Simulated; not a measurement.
AlP, space group P6_3mc, a calculation of the elastic constants

With the Python package of the program (0.2.0).

Run as a notebook:

In [1]:
```python
from dataclasses import replace

import dft as az
import numpy as np
```

In [2]:
```python
TOLERANCE = 1e-10
KGRID = (12, 12, 4)
```

In [3]:
```python
lattice = az.Lattice.of(
    [3.863483, 0.0, 0.0],
    [-1.931741, 3.345874, 0.0],
    [0.0, 0.0, 6.341443],
)
sites = [
    ("Al", [1 / 3, 2 / 3, 6.9e-05]),
    ("Al", [2 / 3, 1 / 3, 0.500069]),
    ("P", [1 / 3, 2 / 3, 0.374931]),
    ("P", [2 / 3, 1 / 3, 0.874931]),
]
structure = az.Crystal(lattice=lattice)
for symbol, position in sites:
    structure = structure.atom(symbol, position)
```

In [4]:
```python
structure.resolved().sites[-1]
```
Out [4]:
```text
Site(symbol='P', position=(0.6666666666666666, 0.3333333333333333, 0.874931), moment=None, axis=None, held=None, saved=None)
```

In [5]:
```python
calculation = (
    structure.calculation()
    .functional(az.Functional.PBESOL)
    .pseudopotentials("paw")
    .occupations(az.OccupationsMethod.FIXED)
    .scf(tolerance=TOLERANCE)
    .kpoints(*KGRID)
)
# first bring the cell to zero stress
rest = calculation.relax(cell=True).run(threads=1, pin="off").lattice
relaxed = az.Crystal(lattice=az.Lattice.of(rest.cell_ang))
for site in rest.sites:
    relaxed = relaxed.atom(site.symbol, site.position_frac)
calculation = replace(calculation, crystal=relaxed)
print("relaxed volume {:.3f} A^3".format(abs(np.linalg.det(rest.cell_ang))))
outcome = calculation.elastic("clamped-ion").run(threads=1, pin="off")
elastic = outcome.elastic
```
```text
DeckWarning: basis.ecutwfc = 420 eV, auto-derived from the records' recommended cutoffs: set by Al (normal level)
relaxed volume 81.875 A^3
```

In [6]:
```python
print(np.array2string(np.round(elastic.c_gpa, 1) + 0.0, suppress_small=True))
print("Voigt stress of the unstrained cell (GPa, tension positive):", np.round(elastic.sigma0_gpa, 3) + 0.0)
print("smallest eigenvalue of C:", round(elastic.stability.min_eigenvalue_gpa, 1), "GPa; tensor positive definite:", elastic.stability.min_eigenvalue_gpa > 0)
# averaged moduli need a positive definite tensor
if elastic.stability.min_eigenvalue_gpa > 0:
    m = elastic.moduli
    print(f"K = {m.k_hill_gpa:.1f}, G = {m.g_hill_gpa:.1f}, E = {m.youngs_gpa:.1f} GPa, Poisson ratio {m.poisson:.3f}, K/G = {m.k_hill_gpa / m.g_hill_gpa:.2f}")
```
```text
[[187.2  45.8  26.8   0.    0.    0. ]
 [ 45.8 187.2  26.8   0.    0.    0. ]
 [ 26.8  26.8 207.5   0.    0.    0. ]
 [  0.    0.    0.   47.7   0.    0. ]
 [  0.    0.    0.    0.   47.7   0. ]
 [  0.    0.    0.    0.    0.   70.7]]
Voigt stress of the unstrained cell (GPa, tension positive): [0.032 0.032 0.031 0.    0.    0.   ]
smallest eigenvalue of C: 47.7 GPa; tensor positive definite: True
K = 86.8, G = 63.4, E = 153.0 GPa, Poisson ratio 0.206, K/G = 1.37
```

What to keep in mind:
- With fixed filling the reported Fermi level is the top filled level among the k-points of the SCF.
- A positive definite tensor excludes instabilities under uniform strain alone; phonons elsewhere in the zone can still be imaginary.
- These are clamped-ion constants: where atoms have free coordinates under strain, the relaxed-ion ones can be far smaller or negative, so this tensor doesn't settle whether the crystal is stable.
- This cell is a computed structure, which may not be the phase found in nature.
- Warnings are shown shortened and without file and line.
- The constants belong to the cell that was strained; where it wasn't relaxed first it may be under stress.
- By the engine's processor time: 2.3 min on 1 thread of Intel(R) Xeon(R) Processor @ 2.30GHz (shared host), peak memory 0.82 GiB.

(A comment or docstring line of the script was reworded after the run, the code is as it ran.)
